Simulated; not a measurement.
MnNi3 under changes of volume

One of the cells (11.596 Å³/atom); the others are scaled copies at fixed shape and fractional positions:

```
Ni Mn
1.0
     3.59300    0.00000    0.00000
     0.00000    3.59300    0.00000
     0.00000    0.00000    3.59300
Ni Mn
3 1
Direct
  0.50000 0.50000 0.00000
  0.50000 0.00000 0.50000
  0.00000 0.50000 0.50000
  0.00000 0.00000 0.00000
```

- Program: an electronic-structure code
- Functional: r2SCAN
- Potentials or basis: all-electron LAPW, scalar-relativistic
- Cutoff: 273 eV (chosen from the basis error)
- Basis error allowed: 0.002 eV/atom
- k mesh: 7 × 7 × 7
- Occupations: fermi-dirac, width 0.05 eV
- Spin: collinear spin, ferromagnetic start
- Starting moments: [1.0, 1.0, 1.0, 4.0] μB

```tsv
volume (Å³/atom)	energy over the lowest point (meV/atom)	pressure (GPa)	moment (μB per cell)
10.900	3.25	4.5	5.38
11.132	0.00	0.4	5.47
11.364	2.18	-3.2	5.56
11.596	?	?	?
11.828	20.32	-9.2	5.72
12.060	35.49	-11.7	5.77
12.292	54.24	-14.0	5.82
```

What does the run at 11.596 Å³/atom give?

Energy over the lowest point 9.12 meV/atom; pressure -6.3 GPa; moment 5.65 μB per cell.

Worked out: A Birch-Murnaghan fit of order 3 (a polynomial in V^(-2/3)) to the other rows has its minimum at 11.15 Å³/atom with B0 = V·E''(V) = 175 GPa and B' = 3.9. It gives 9.06 meV/atom at 11.596 Å³/atom, against the run's 9.12, and -dE/dV = -6.3 GPa, against -6.3. A parabola through the other rows of the moment, of slope 0.32 μB per Å³/atom there, gives 5.64 μB, against the run's 5.65.

Energies are extrapolated to zero smearing.

Timing: 7 timed runs behind this (r2SCAN single point; inputs of 4 atoms) took 20 to 21 s of wall time each (median 21 s), on 4 threads of Arm Neoverse V2. Launch command: `dft run input.yaml --threads 4 --pin off --max-ram 12288MiB --backend cpu --events-out ev --progress --plain --runs-dir out`. The hosts were shared, and the program was a development build.
